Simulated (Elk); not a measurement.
# P L2,3-edge absorption of PrP

```
Pr P
1.0
     0.00000    2.94000    2.94000
     2.94000    0.00000    2.94000
     2.94000    2.94000    0.00000
Pr P
1 1
Direct
  0.50000 0.50000 0.50000
  0.00000 0.00000 0.00000
```

Atom numbers follow the list: Pr1, P2.

Conventional cell: a = 5.880 Å, b = 5.880 Å, c = 5.880 Å, α = 90.00°, β = 90.00°, γ = 90.00°. Pr (atom 1) is surrounded by 6 P at 2.94 Å. P (atom 2) has 6 Pr at 2.94 Å as nearest neighbours.

The geometry is COD entry 1538136, unchecked; take it as a test cell.

Where the f shell is localised, expect the real compound to differ from this run without U.

Runs of this kind can end on a higher state of the open shell or of the magnetic order, so this needn't be the ground state of the method.

Computed with Elk 11.2.3 with local patches, DFT, PBE, all-electron APW+lo, Dirac cores, scalar-relativistic bands with second-variational spin-orbit coupling.

Sampling and basis: a Γ-centred 9×9×9 k mesh, Fermi–Dirac smearing of 0.272 eV, R·Kmax = 8 on the mean sphere radius, lmax = 10, spin-polarised from start moments Pr1 up, magnetisation along z, ending with a spin moment of 1.83 μB in the cell; Elk's stock basis has no local orbital for empty d or f shells, so empty levels can lie too high; no run of a second program bears this one out, and levels, gaps and moments can depend on Elk's basis and start; Elk's second-variational spin–orbit coupling lacks p1/2 local orbitals, so p splittings of heavy atoms come out low, by 10 to 20 %.

The P 2p shell is put among the bands by a local orbital, and Im ε is summed over dipole transitions between independent particles: no core hole and no many-body shifts, Lorentzian width 0.27 eV, then smoothed by a Gaussian of σ = 0.45 eV. The mean is that of the xx, yy and zz components. Energies count from the threshold (the core level to the lowest empty state), 117 eV on the Kohn–Sham scale; measured edges lie higher. Transitions from the deeper spin–orbit partner start 0.9 eV higher, and overlap the range shown. Heights depend on the basis, and the smearing of the occupations adds weight just under the threshold. Peak positions grow less certain, by 1 to 2 eV, past some 12 eV over an onset, and fine ripples come from the finite k mesh.

Question: Where do the distinct peaks (prominence of 5 units or more within the range shown) of the orientation-averaged spectrum lie (height, with the largest as 100)?

Answer: 6.3 eV (100), 10.6 eV (67), 14.1 eV (96).

Question: Tabulate the spectrum, scaled to 100 at the maximum of the mean.

Answer: 
```
E − threshold (eV)  mean
              -1.5     5
              -0.7     7
               0.0    11
               0.7    16
               1.4    21
               2.1    26
               2.8    33
               3.5    44
               4.2    57
               4.9    71
               5.6    89
               6.3   100
               7.0    86
               7.7    64
               8.4    54
               9.1    53
               9.8    61
              10.5    67
              11.2    65
              11.9    62
              12.6    67
              13.3    82
              14.0    95
              14.7    89
              15.4    73
              16.1    68
              16.8    73
              17.5    77
```

Run time: the Elk run behind this (2 atoms in its input) took 16 min of wall time on one thread (processor not recorded). Command: `OMP_NUM_THREADS=1 elk`.
